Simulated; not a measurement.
# W2C (P-3m1): a series of runs, part 2 of 2

The steps go on from the part before.

### 9 Density of states, revPBE-LDA (cell strained at random at fixed volume)

File input.yaml:

```yaml
crystal:
  lattice:
    - [3.085669, 0.002467, 0.004555]
    - [-1.540698, 2.665376, -0.034222]
    - [0.006941, -0.056212, 4.641685]
  atoms:
    - { symbol: W, position: [0.6666666667, 0.3333333333, 0.253669] }
    - { symbol: W, position: [0.3333333333, 0.6666666667, 0.746331] }
    - { symbol: C, position: [0.0, 0.0, 0.0] }
kpoints:
  mp_grid: { grid: [10, 10, 6] }
scf:
  occupations: { method: fermi_dirac, width: 0.025 }
hamiltonian:
  xc: { exchange: revpbe, correlation: lda }
  pseudopotentials: { kind: all_electron, datasets: crystal }
output:
  forces: true
  stress: true
  eigenvalues: true
  dos: { projected: false, de: 0.1, e_range: [-20, 6] }
```

Potentials or basis: all-electron PAW datasets made for the crystal.

Command:

```console
$ dft run input.yaml --threads 2 --pin off --max-ram 5120MiB --backend cpu --events-out ev --progress --plain --runs-dir out
```

The program printed:

```text
Warning: RAYON_NUM_THREADS=2 ignored (pool sized by the plan → 2); use --threads N
hamiltonian.pseudopotentials.datasets: crystal makes datasets for this crystal and solves the spheres of its atoms anew in each pass: cutoff 360.0 eV, the density's 1440.0 eV; for an error of 0.50 meV an atom under PBE, 1.5 meV for the cell; an energy difference from a run of another recipe may be off by several times the error for the cell, under r2SCAN by more, where some 0.1 meV an atom stays at smaller errors; C in spheres of 0.926 Å, 4 of its electrons in bands; W in spheres of 1.191 Å, 14 of its electrons in bands, 14 on its site; only band paths and densities of states list, in semicore columns, the levels of the semicore shells that are solved separately: 4f of W
band count auto-derived: 25 (N_el = 32.0; filled up to band 16; 20 by the electrons, moments and atoms)
Engine: dft, aarch64-unknown-linux-gnu
Pseudopotentials: kind: all_electron
Pseudopotential: W, paw, valence charge 28, recommended cutoff 360 eV (normal), crystal/all_electron/pbe/scalar/gaussian/W, Koelling and Harmon's equation, gaussian nucleus
Pseudopotential: C, paw, valence charge 4, recommended cutoff 360 eV (normal), crystal/all_electron/pbe/scalar/gaussian/C, Koelling and Harmon's equation, gaussian nucleus
Functional definition: unnamed
  exchange = pbe_x(kappa = 1.245)
  correlation = pw_c
Crystal: 3 atoms, lattice volume = 38.187 Å³
Basis set: ecut = 360 eV, 589 PW (Γ), exchange–correlation on 40×40×60 points (8 copies of the dense FFT grid, shifted against one another)
Bands: 25, of which v1, the nominal top of the filled ones, is band 16 counted from 1 (15 counted from 0)
Symmetry: 2 space group operations
Space group: P-1 (ITA 2), of the structure as read, at distance tolerance 3.4e-5 Å
k-points: 304 of 600
Non-local potential: W, projectors of the file, l = 0: 2, l = 1: 2, l = 2: 1
Non-local potential: C, projectors of the file, l = 0: 1, l = 1: 1
PAW form: soft (Blöchl's): semilocal exchange-correlation on the pseudo side does not see the compensation charge
PAW one-centre angular grid: W, 590 points (default); XC on its mesh's 1773 points in the sphere
PAW one-centre angular grid: C, 110 points (default); XC on its mesh's 1943 points in the sphere
Initial density: superposition of atomic densities (neutral atoms: chi_scale 0, normalization atom)
Initial wavefunctions: pseudopotential atomic-orbital guess
Functional: x = revpbe(κ = 1.245, μ = 0.2195149727645171), c = lda
iter 1 solved again at ethr=5.07e-2 eV; its pass at ethr=1.00e-1 eV (dr2=1.62e1 eV) is discarded
SCF iter   1: F=—  HF=-879640.236460 eV  |F-HF|=—  |Δ(HF+E_count)|=         —  Δρ=1.72e-1  dr2=1.61e1  ethr=5.07e-2  ⟨swp⟩=2.0  Hψ=39013  notcnv=0
preconditioner: auto → none  [metal: Δε(μ)=0.004 eV  Ē_g=10.971 eV  σ=0.025 eV  W_gap=0.04  n_scr=8 (ndim 8)  ℏωp=24.0 eV  f_vac=0.000  D(μ)=2.08/eV (n_scr^D=22)  sad-step TF]
SCF iter   2: F=—  HF=-879636.951238 eV  |F-HF|=—  |Δ(HF+E_count)|=    3.29e0  Δρ=6.08e-2  dr2=1.91e0  ethr=5.04e-2  ⟨swp⟩=3.0  Hψ=15638  notcnv=0  defer=2
SCF iter   3: F=—  HF=-879636.545638 eV  |F-HF|=—  |Δ(HF+E_count)|=   4.06e-1  Δρ=2.80e-2  dr2=2.88e-1  ethr=5.98e-3  ⟨swp⟩=3.3  Hψ=19919  notcnv=0  defer=3
SCF iter   4: F=—  HF=-879636.541162 eV  |F-HF|=—  |Δ(HF+E_count)|=   4.48e-3  Δρ=8.38e-3  dr2=4.76e-2  ethr=9.02e-4  ⟨swp⟩=3.0  Hψ=19011  notcnv=0
SCF iter   5: F=—  HF=-879636.537796 eV  |F-HF|=—  |Δ(HF+E_count)|=   3.37e-3  Δρ=5.88e-3  dr2=3.45e-2  ethr=1.49e-4  ⟨swp⟩=3.5  Hψ=23741  notcnv=0  defer=21
iter 6 solved again at ethr=3.38e-6 eV; its pass at ethr=1.08e-4 eV (dr2=1.08e-3 eV) is discarded
SCF iter   6: F=—  HF=-879636.531879 eV  |F-HF|=—  |Δ(HF+E_count)|=   5.92e-3  Δρ=1.30e-3  dr2=1.03e-3  ethr=3.38e-6  ⟨swp⟩=2.0  Hψ=32836  notcnv=0
SCF iter   7: F=—  HF=-879636.531645 eV  |F-HF|=—  |Δ(HF+E_count)|=   2.35e-4  Δρ=3.92e-4  dr2=3.83e-5  ethr=3.22e-6  ⟨swp⟩=3.0  Hψ=13688  notcnv=0
SCF iter   8: F=—  HF=-879636.531641 eV  |F-HF|=—  |Δ(HF+E_count)|=   3.23e-6  Δρ=1.08e-4  dr2=5.69e-6  ethr=1.20e-7  ⟨swp⟩=3.0  Hψ=14155  notcnv=0
SCF iter   9: F=—  HF=-879636.531640 eV  |F-HF|=—  |Δ(HF+E_count)|=   1.15e-6  Δρ=1.31e-5  dr2=8.00e-8  ethr=1.78e-8  ⟨swp⟩=3.0  Hψ=13882  notcnv=0
SCF iter  10: F=-879636.531640 eV  HF=-879636.531640 eV  |F-HF|=1.98e-9  |Δ(HF+E_count)|=   5.24e-9  Δρ=3.56e-6  dr2=3.26e-9  ethr=2.50e-10  ⟨swp⟩=3.0  Hψ=14269  notcnv=0
SCF 1 converged in 10 iterations: F = -879636.531642 eV  dr2 = 3.26e-9
  Residual-converged pass: ⟨swp⟩=2.9  Hψ=12740  notcnv=0  max |occ|·‖R‖ = 6.4e-6 eV (tolerance 6.5e-6 eV)  dr2=3.82e-9  dr2_onsite=7.63e-9  max |Δocc| = 4.7e-10
SCF converged after 10 iterations
Free energy (F): -879636.531642 eV
Harris-Foulkes:  -879636.531642 eV  (|F-HF|=1.98e-9)
Internal energy: -879636.526841 eV  (E = F + TS)
E sigma→0 (E₀):  -879636.529242 eV
Entropy (-TS):   -0.004802 eV (-1.601 meV/atom)
Past the cutoff: the bands carry plane waves up to 1.75 times it, of which those up to 1.5 times it add -0.000555 eV an atom, each by itself; the spheres take 0.000166 eV an atom off the energy for waves past 1.75 times it
By the cutoff:   a pressure is off by up to 0.007 GPa (1.2 times the spheres' own share and the shells' term, over an atom's volume, and 0.004 GPa: a bound that held against runs at twice the plane waves)
Past the cutoffs: a stress includes 0.0045 GPa for waves and charges beyond them, in addition to the slope of what the spheres take
In the spheres:  the bands' charges fall short by 2.2e-7 e at most (sound up to 1e-3), those of shells solved beside the bands by 1.7e-9 e (sound up to 5e-4)
Fermi energy:    26.865858 eV
--- Per-component energies (eV) ---
  E_band       = 5.412398
  E_kinetic    = 812.409170
  E_local      = -10775.813234  (includes V_loc(G=0)·N_el)
  E_nonlocal   = 81.789168
  E_hartree    = 5346.384562
  E_xc         = -379.484956
  E_vxc        = -457.881658  (∫ρ·V_xc dr)
  E_paw        = -896474.026589  (= ΣΔE_a)
  E_vpaw       = -34809.214571  (= ΣTr[D̂ρ^β])
  E_ewald      = -12709.132778
  E_smearing   = -0.004802  (= −TS)
  E_closure    = 34461.347816  (closes the sum)
  Σ components = -879636.531642   (vs F -879636.531642, Δ=0.00e0)
  The terms above E_closure are by the made datasets' own strengths, without shells solved beside the bands.
--- Forces (eV/Å), atoms counted from 1 ---
  atom   1  W     -0.02443671     0.14553154     0.49052817
  atom   2  W      0.02443671    -0.14553154    -0.49052817
  atom   3  C      0.00000000     0.00000000     0.00000000
  max |Σ_I F_I| component: 0.00e0 eV/Å
--- Stress (GPa, compression-positive) ---
       15.699379      -0.381840      -0.641530
       -0.381840      14.693562       4.497398
       -0.641530       4.497398      17.524893
  P = ⅓ Tr σ = 15.9726 GPa (159.726 kbar)
  It holds what live shells' own plane waves past their cutoff add
--- Band table (eV; the first three rows and the last of 304) ---
  k-point 0: bands = ["-48.0095", "-47.9309", "-12.6956", "-12.1170", "-12.1138", "-11.9765", "-11.9744", "-11.8025", "12.4111", "18.6888", "21.4143", "21.5026", "23.1233", "25.5085", "25.5673", "25.5890", "25.7496", "25.8588", "27.3334", "27.4913", "28.4652", "33.9551"]
  k-point 1: bands = ["-48.0043", "-47.9361", "-12.6392", "-12.1083", "-12.1046", "-11.9853", "-11.9840", "-11.8657", "12.5375", "18.5303", "21.3136", "21.4102", "23.2033", "25.2026", "25.2341", "25.3474", "26.0823", "26.1328", "27.7980", "27.9705", "28.9971", "33.0083"]
  k-point 2: bands = ["-47.9900", "-47.9505", "-12.4832", "-12.0858", "-12.0792", "-12.0397", "-12.0083", "-12.0057", "12.8138", "18.1750", "21.1394", "21.2515", "23.4825", "24.6346", "24.7646", "24.8601", "27.0228", "27.1348", "28.4146", "28.6084", "29.8623", "31.8222"]
  k-point 303: bands = ["-47.9460", "-47.9426", "-12.6444", "-12.6345", "-12.1572", "-12.1468", "-12.0567", "-12.0099", "13.9969", "18.6994", "20.9214", "21.6649", "22.9994", "24.4602", "24.4659", "26.3844", "27.1642", "28.7927", "29.2929", "29.6057", "29.9854", "33.5334"]
```

It took 95 s on 2 threads of Arm Neoverse V1, shared host; peak memory 2.9 GiB.

What came out:

* Free energy: -879636.5316 eV
* Pressure: 16.0 GPa
* Largest force: 0.512 eV/Å
* Band gap on the k mesh: none (metal or under the smearing width)

Forces on the atoms (eV/Å):
```
W   -0.024  0.146  0.491
W    0.024 -0.146 -0.491
C    0.000  0.000  0.000
```

States per cell in windows of 1 eV (zero at the Fermi level; states under -8 eV left out):
```
from (eV)  total
     -8.0   1.73
     -7.0   1.39
     -6.0   2.62
     -5.0   0.71
     -4.0   2.61
     -3.0   2.34
     -2.0   1.02
     -1.0   1.18
      0.0   2.06
      1.0   2.73
      2.0   2.64
      3.0   1.48
      4.0   1.48
      5.0   1.30
```

Caveat: the program warned that the printed levels may be off, so bands, gaps and densities of states are rough.

### 10 For comparison

An earlier run on the cell as given: functional PBE; potentials or basis all-electron LAPW, scalar-relativistic; cutoff 358 eV (chosen from the basis error); basis error allowed 0.001 eV/atom; k mesh 10 × 10 × 6; occupations fermi-dirac, width 0.05 eV; no spin polarisation.

* Pressure: -1.7 GPa
* Largest force: 0.009 eV/Å
* Band gap on the k mesh: none (metal or under the smearing width)
* Loewdin charges: W +0.45; C -0.71 e
